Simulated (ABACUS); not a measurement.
Cr: equation of state with rPW86PBE

The system is Cr.

```
Cr
1.0
    -1.48445    1.48445    1.48445
     1.48445   -1.48445    1.48445
     1.48445    1.48445   -1.48445
Cr
1
Direct
  0.00000 0.00000 0.00000
```

```yaml
Program: ABACUS 3.10.1
Task: equation of state
Functional: rPW86PBE
Potentials_or_basis: PseudoDojo NC SR 0.5 PBE stringent
Cutoff: 1646 eV
Density_cutoff: 6585 eV
Basis: plane waves
k_mesh: 10 × 10 × 10
Occupations: fermi-dirac, width 0.05 eV
Spin: collinear spin, ferromagnetic start
Starting_moments: "[3.0] μB"
```

```json
{
  "Equilibrium volume": "11.91 Å³/atom (rough: see the caveat)",
  "Bulk modulus": "249 GPa (rough)"
}
```

Energy against volume, from the lowest point:
```
volume (Å³/atom)  energy (meV/atom)
          12.299               0.00
          12.561              15.68
          12.823              38.02
          13.084              66.28
          13.346              99.80
          13.608             137.99
          13.870             180.31
```

All runs of the series together: 92 s on 4 threads of Intel(R) Xeon(R) Platinum 8488C (Sapphire Rapids), with other jobs on the host.

Caveat: the minimum lies near or beyond the end of the volumes run; the potentials were made for another functional, which shifts forces and pressure.
